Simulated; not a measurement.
# B5W2 (R-3m): relaxation of the atoms with PBE

Aim: the relaxation of the atoms of B5W2 with PBE.

All numbers are computed with an electronic-structure code; they aren't measurements. Logs are shortened: lines on timing, memory, paths and dates and some standing lists are left out, and cuts for length are marked.

**1. The cell of the first run**

The structure is trigonal, space group R-3m (No. 166). The conventional cell has a = 3.011 Å, b = 3.011 Å, c = 20.511 Å, α = 90.00°, β = 90.00°, γ = 120.00°. W (site symmetry 3m) is surrounded by 13 B at 2.28 to 2.56 Å. B (site symmetry -3m) is surrounded by 6 B at 1.78 Å. B (site symmetry 3m) has 3 B at 1.74 Å as nearest neighbours. B (site symmetry 3m) is surrounded by 6 B at 1.78 to 1.91 Å.

**2. Relaxation of the atoms, PBE (strained by -2 %)**

Contents of input.yaml:

```yaml
crystal:
  lattice:
    - [1.5055, 0.8692008303, 6.8371333334]
    - [-1.5055, 0.8692008303, 6.8371333334]
    - [0.0, -1.7384016605, 6.8371333334]
  atoms:
    - { symbol: W, position: [0.925, 0.925, 0.925] }
    - { symbol: W, position: [0.075, 0.075, 0.075] }
    - { symbol: B, position: [0.5, 0.5, 0.5] }
    - { symbol: B, position: [0.667, 0.667, 0.667] }
    - { symbol: B, position: [0.333, 0.333, 0.333] }
    - { symbol: B, position: [0.814, 0.814, 0.814] }
    - { symbol: B, position: [0.186, 0.186, 0.186] }
hamiltonian:
  xc: pbe
  pseudopotentials: { kind: paw }
kpoints:
  mp_grid: { grid: [7, 7, 7] }
scf:
  occupations: { method: fermi_dirac, width: 0.05 }
output:
  forces: true
  stress: true
  eigenvalues: true
relax:
  f_tol: 0.01
  max_steps: 40
```

Potentials or basis: built-in PAW.

Run with:

```console
$ dft run input.yaml --threads 4 --pin off --max-ram 11264MiB --backend cpu --events-out ev --progress --plain --runs-dir out
```

The program printed:

```text
Warning: output.stress: scf.convergence.dr2_threshold = 1e-7 eV (the SCF's general default) is looser than the 7e-10 eV advised for a printed stress (1e-10 eV for each atom of the cell: 7). What an SCF threshold leaves in a stress goes as its square root, and in the free energy as the threshold itself, and one threshold admits the most on a small cell: of the crystals measured, under no hybrid functional and no lock of the moments, on runs that ended without the residual-converged pass, on stresses that held no estimate of that error, the worst erred by over 100 MPa in a component at 1e-7 eV an atom and by under 5 at 1e-10. Every solve of this run answers to scf.convergence.dr2_threshold, and the tensor of one is reported: a single SCF on the reported geometry and on this run's grids (its basis.xc_grid and basis.ecutrho_ratio typed), with scf.convergence.dr2_threshold at 7e-10 eV or tighter, prints it and tightens no other solve. Else set scf.convergence.dr2_threshold to 7e-10 eV or tighter. The threshold is an SCF's pass mark: one that does not reach it within its budget of iterations ends unconverged, or closes short of it on a stop that the run arms, and scf.convergence.dr2_threshold's page says what that costs each kind of run
Warning: RAYON_NUM_THREADS=4 ignored (pool sized by the plan → 4); use --threads N
basis.fft_grid_basis auto: the FFT boxes are laid along the combinations [[1, 0, -1], [0, 1, -1], [0, 0, 1]] of the cell's own vectors, 3.011, 3.011 and 7.055 Å long. The dense box has 24×24×48 points. Along the cell's own vectors, as sized, it would have 48×48×48, 4.00 times as many. Of the 12 symmetry operations that the crystal satisfies within crystal.symmetry.tolerance (time reversal apart; of a slab, those that keep its plane) the dense box along the cell's own vectors carries 12, and the one as laid loses 8 of those. basis.fft_grid_basis: typed keeps the cell's own vectors: state it where this run's energies or levels are differenced outside the engine with another run's, or held beside a run that keeps those vectors.
Engine: dft, x86_64-unknown-linux-gnu
Pseudopotentials: kind: paw
Pseudopotential: W, paw, valence charge 14, recommended cutoff 420 eV (normal), W.paw
Pseudopotential: B, paw, valence charge 3, recommended cutoff 420 eV (normal), B.paw
Functional definition: PBE
  parameter kappa = 0.804
  parameter beta = 0.06672455060314922
  exchange = pbe_x(kappa = kappa, mu = beta*pi^2/3)
  correlation = pbe_c(beta = beta)
Crystal: 7 atoms, lattice volume = 53.682 Å³
Basis set: ecut = 420 eV, 1007 PW (Γ), FFT grids on a1−a3, a2−a3, a3, exchange–correlation on 48×48×96 points (8 copies of the dense FFT grid, shifted against one another)
Bands: 29, of which v1, the nominal top of the filled ones, is band 22 counted from 1 (21 counted from 0)
Symmetry: 12 space group operations
Space group: R-3m (ITA 166), of the structure as read, at distance tolerance 3.8e-5 Å
k-points: 44 of 343
Non-local potential: W, projectors of the file, l = 0: 3, l = 1: 2, l = 2: 2, l = 3: 1
Non-local potential: B, projectors of the file, l = 0: 2, l = 1: 2, l = 2: 1
PAW form: soft (Blöchl's): semilocal exchange-correlation on the pseudo side does not see the compensation charge
PAW one-centre angular grid: W, 590 points (default); XC on 64 Gauss nodes
PAW one-centre angular grid: B, 110 points (default); XC on 64 Gauss nodes
Initial density: superposition of atomic densities (neutral atoms: chi_scale 0, normalization atom), corrected by the library's trained network
Initial wavefunctions: pseudopotential atomic-orbital guess
Functional: x = pbe(κ = 0.804, μ = 0.2195149727645171), c = pbe(β = 0.06672455060314922)
SCF iter   1: F=—  HF=-21546.906679 eV  |F-HF|=—  |Δ(HF+E_count)|=         —  Δρ=5.94e-3  dr2=1.05e-2  ethr=1.77e-3  ⟨swp⟩=5.8  Hψ=5817  notcnv=0  defer=4
preconditioner: auto → Kerker (q_TF=auto, 2.629 Å⁻¹)  [metal: Δε(μ)=0.026 eV  Ē_g=10.170 eV  σ=0.050 eV  W_gap=0.13  n_scr=16 (ndim 8)  ℏωp=26.3 eV  f_vac=0.000  D(μ)=1.74/eV (n_scr^D=4)]
SCF iter   2: F=—  HF=-21546.906841 eV  |F-HF|=—  |Δ(HF+E_count)|=   1.62e-4  Δρ=3.52e-3  dr2=3.97e-3  ethr=2.44e-5  ⟨swp⟩=1.2  Hψ=1638  notcnv=0  defer=7
[... 69 lines left out ...]
  E_local      = -1314.778088  (includes V_loc(G=0)·N_el)
  E_nonlocal   = 57.651270
  E_hartree    = 501.540594
  E_xc         = -707.894105
  E_vxc        = -686.067559  (∫ρ·V_xc dr)
  E_paw        = -17520.234287  (= ΣΔE_a)
  E_vpaw       = -266.304726  (= ΣTr[D̂ρ^β])
  E_aug_tail   = -0.000162  (compensation charges beyond the density's cutoff)
  E_ewald      = -3749.198141
  E_smearing   = -0.014585  (= −TS)
  E_closure    = 0.000000  (closes the sum)
  Σ components = -21546.934980   (vs F -21546.934980, Δ=0.00e0)
--- Forces (eV/Å), atoms counted from 1 ---
  atom   1  W      0.00000000    -0.00000000    -0.00081615
  atom   2  W      0.00000000     0.00000000     0.00081615
  atom   3  B     -0.00000000     0.00000000    -0.00000000
  atom   4  B      0.00000000    -0.00000000    -0.00158469
  atom   5  B      0.00000000     0.00000000     0.00158469
  atom   6  B      0.00000000     0.00000000     0.00198765
  atom   7  B      0.00000000    -0.00000000    -0.00198765
  max |Σ_I F_I| component: 7.89e-31 eV/Å
--- Stress (GPa, compression-positive) ---
       34.650213       0.000000      -0.000000
        0.000000      34.650213       0.000000
        0.000000       0.000000      41.220310
  P = ⅓ Tr σ = 36.8402 GPa (368.402 kbar)
--- Band table (eV; the first three rows and the last of 44) ---
  k-point 0: bands = ["-52.7842", "-52.7774", "-17.5223", "-17.3127", "-16.8678", "-16.8678", "-16.8538", "-16.8538", "3.9077", "7.4797", "10.1262", "15.0309", "15.8459", "16.6452", "16.6452", "17.0931", "17.0931", "18.1815", "18.1815", "19.7087", "19.7087", "20.1890", "21.3780", "21.3780", "22.8329", "22.8329", "24.3600", "24.8987", "24.8987"]
  k-point 1: bands = ["-52.7771", "-52.7704", "-17.4982", "-17.2951", "-16.9861", "-16.9687", "-16.8949", "-16.8804", "4.2800", "7.6993", "10.7630", "14.4382", "15.3106", "15.3320", "15.8050", "15.9082", "16.6841", "17.7081", "19.1283", "19.2464", "20.2500", "20.7046", "21.9828", "22.0449", "23.3025", "23.8123", "24.3139", "25.1996", "25.5690"]
  k-point 2: bands = ["-52.7611", "-52.7545", "-17.4434", "-17.2562", "-17.2433", "-17.2200", "-16.9551", "-16.9397", "5.3134", "8.3356", "11.6566", "12.2664", "13.6221", "13.8788", "15.4295", "15.8879", "16.0223", "16.7263", "17.9977", "20.5526", "20.7796", "21.7029", "22.8364", "23.5176", "23.5257", "24.7349", "25.1959", "26.0926", "26.4039"]
  k-point 43: bands = ["-52.7768", "-52.7706", "-17.4701", "-17.3246", "-16.9869", "-16.9677", "-16.8967", "-16.8786", "4.5100", "6.9977", "12.4877", "12.9382", "14.5679", "15.2811", "15.8367", "16.6236", "16.9675", "18.1649", "18.5870", "19.6272", "20.8016", "20.8027", "21.4264", "21.5732", "22.6842", "23.0717", "24.8348", "25.5289", "26.2706"]
--- Relaxed structure (5 steps of the walk, 5 accepted, 0 SCFs on fresh bases) ---
  F+E_penalty+E_count = -21546.93498046 eV   max|allowed force component| = 1.988e-3 eV/Å
  atoms:
    - { symbol: W, position: [0.9240274698259439, 0.9240274698259439, 0.9240274698259439] }
    - { symbol: W, position: [0.07597253017405614, 0.07597253017405614, 0.07597253017405613] }
    - { symbol: B, position: [0.5, 0.5, 0.5] }
    - { symbol: B, position: [0.6687486247733816, 0.6687486247733816, 0.6687486247733816] }
    - { symbol: B, position: [0.3312513752266185, 0.3312513752266185, 0.33125137522661857] }
    - { symbol: B, position: [0.8145014573190097, 0.8145014573190097, 0.8145014573190097] }
    - { symbol: B, position: [0.18549854268099011, 0.18549854268099011, 0.18549854268099011] }
```

It took 5.3 s on 4 threads of Intel Xeon Platinum 8259CL at 2.50GHz (Skylake/Cascade Lake), shared host; peak memory 0.47 GiB.

Results:

```yaml
Free_energy: -21546.9350 eV
Energy_gained_by_relaxing: 4.0 meV/atom
Ionic_steps: 5
Pressure_after_relaxing: 36.8 GPa
Band_gap_on_the_k_mesh: none (metal or under the smearing width)
```

Step by step:
```
step  energy change (eV)  largest force (eV/Å)
   1              0.0000                0.4718
   2             -0.0225                0.2391
   3             -0.0282                0.0115
   4             -0.0282                0.0115
   5             -0.0282                0.0020
```

Final structure:
```cif
data_structure
_symmetry_space_group_name_H-M 'P 1'
_symmetry_Int_Tables_number 1
_cell_length_a 7.0547
_cell_length_b 7.0547
_cell_length_c 7.0547
_cell_angle_alpha 24.644
_cell_angle_beta 24.644
_cell_angle_gamma 24.644
_cell_volume 53.68
loop_
_atom_site_label
_atom_site_type_symbol
_atom_site_fract_x
_atom_site_fract_y
_atom_site_fract_z
_atom_site_occupancy
W1 W 0.92403 0.92403 0.92403 1
W2 W 0.07597 0.07597 0.07597 1
B1 B 0.50000 0.50000 0.50000 1
B2 B 0.66875 0.66875 0.66875 1
B3 B 0.33125 0.33125 0.33125 1
B4 B 0.81450 0.81450 0.81450 1
B5 B 0.18550 0.18550 0.18550 1
```

Levels at points of the mesh, in eV from the Fermi level:
| k point | band 19 | band 20 | band 21 | band 22 | band 23 | band 24 |
| --- | --- | --- | --- | --- | --- | --- |
| (0.00, 0.00, 0.00) | -3.96 | -2.43 | -2.43 | -1.95 | -0.76 | -0.76 |

Caveat: the thresholds are loose for stress. The run has no spin-orbit coupling, so splittings on W are missing.
